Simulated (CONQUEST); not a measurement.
TlCl:

```
CELL_PARAMETERS angstrom
3.83400 0.00000 0.00000
0.00000 3.83400 0.00000
0.00000 0.00000 3.83400
ATOMIC_POSITIONS crystal
Tl 0.00000 0.00000 0.00000
Cl 0.50000 0.50000 0.50000
```

Base run:

```yaml
Program: CONQUEST 1.3
Functional: PBE
Potentials_or_basis: PseudoDojo NC PBE, DZP, grid cutoff 120 Ha
k_mesh: 7 × 7 × 7
Occupations: fermi-dirac, width 0.05 eV
Spin: no spin polarisation
```

Its results: band gap on the k mesh 2.61 eV, direct; pressure 1.2 GPa.

Question: The run is repeated on the same cell with these changes: functional from PBE to PBEsol; potentials or basis from PseudoDojo NC PBE, DZP, grid cutoff 120 Ha to PseudoDojo NC PBEsol, DZP, grid cutoff 120 Ha. What comes out?

Answer: Band gap on the k mesh 2.49 eV, direct; pressure -1.7 GPa.

Caveats: spin-orbit coupling is left out, which as a rule narrows the gap of such compounds by several tenths of an eV; an odd mesh through Γ misses points on the zone boundary, where band edges often lie; the basis of atomic orbitals isn't converged, which shifts pressures, moduli and gaps.

Wall time of the runs: PBEsol single point, 20 s; PBE single point, 23 s. They ran on one thread of Intel Xeon 6975P-C (Granite Rapids). Launch command: `OMP_NUM_THREADS=1 Conquest`. Each time covers all that its run computed. The hosts were shared with other jobs.
